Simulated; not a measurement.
Crystal: SrMn2P2.

```
Sr Mn P
1.0
     3.85173    0.00000    0.00000
    -1.92586    3.33569    0.00000
     0.00000    0.00000    7.12575
Sr Mn P
1 2 2
Cartesian
  0.0000 0.0000 0.0000
  0.0000 2.2238 4.3626
  1.9259 1.1119 2.7632
  0.0000 2.2238 2.0954
  1.9259 1.1119 5.0304
```

The cell is a database's computed one.

* Program: an electronic-structure code
* Task: relaxation of cell and atoms
* Functional: RPBE
* Dispersion: D3(BJ)
* Potentials or basis: built-in PAW
* Cutoff: 420 eV (not typed: the program's choice for these potentials)
* k mesh: 8 × 8 × 4
* Occupations: fermi-dirac, width 0.05 eV
* Spin: collinear spin, ferromagnetic start
* Starting moments: [0.0, 4.0, 4.0, 0.0, 0.0] μB

At the start: volume 18.31 Å³/atom.

Q: Where does the relaxation end?

A: It ends after 7 steps and the volume is 15.16 Å³/atom (-17.2 %); space group P-3m1 (No. 164, to 0.05 Å); moment 3.35 μB per cell.

The path:
```csv
step,energy change (eV),largest force (eV/Å),volume (Å³)
1,0.0000,0.4285,91.55
2,-0.7869,0.3234,82.08
3,-0.9425,0.2904,72.84
4,-0.9991,0.0700,76.23
5,-1.0004,0.0084,75.85
6,-1.0005,0.0013,75.82
7,-0.9973,0.0008,75.82
```

Final structure:
```cif
data_structure
_symmetry_space_group_name_H-M 'P 1'
_symmetry_Int_Tables_number 1
_cell_length_a 3.6088
_cell_length_b 3.6088
_cell_length_c 6.7221
_cell_angle_alpha 90.000
_cell_angle_beta 90.000
_cell_angle_gamma 120.000
_cell_volume 75.82
loop_
_atom_site_label
_atom_site_type_symbol
_atom_site_fract_x
_atom_site_fract_y
_atom_site_fract_z
_atom_site_occupancy
Sr1 Sr 0.00000 0.00000 0.00000 1
Mn1 Mn 0.33333 0.66667 0.61351 1
Mn2 Mn 0.66667 0.33333 0.38649 1
P1 P 0.33333 0.66667 0.28233 1
P2 P 0.66667 0.33333 0.71767 1
```

Caveat: the volume moved by over 15 %; the plane-wave basis is chosen anew once the cell has moved, so the energies of steps on either side of that aren't comparable; only a ferromagnetic start was run, and an antiferromagnetic order may lie lower in energy; pairwise dispersion overbinds metals, which lowers pressure and volume; the PAW data sets come from PBE, with cores solved anew for the run's functional, which leaves a small shift of forces and pressure.

Time and hardware: the RPBE+D3(BJ) cell relaxation behind this (5 atoms in its input) took 45 s of wall time on 2 threads of Intel Xeon Platinum 8375C (Ice Lake), with a peak memory of 0.58 GiB. The command was `dft run input.yaml --threads 2 --pin off --max-ram 5632MiB --backend cpu --events-out ev --progress --plain --runs-dir out`. The host was shared with other jobs. The program was a development build.
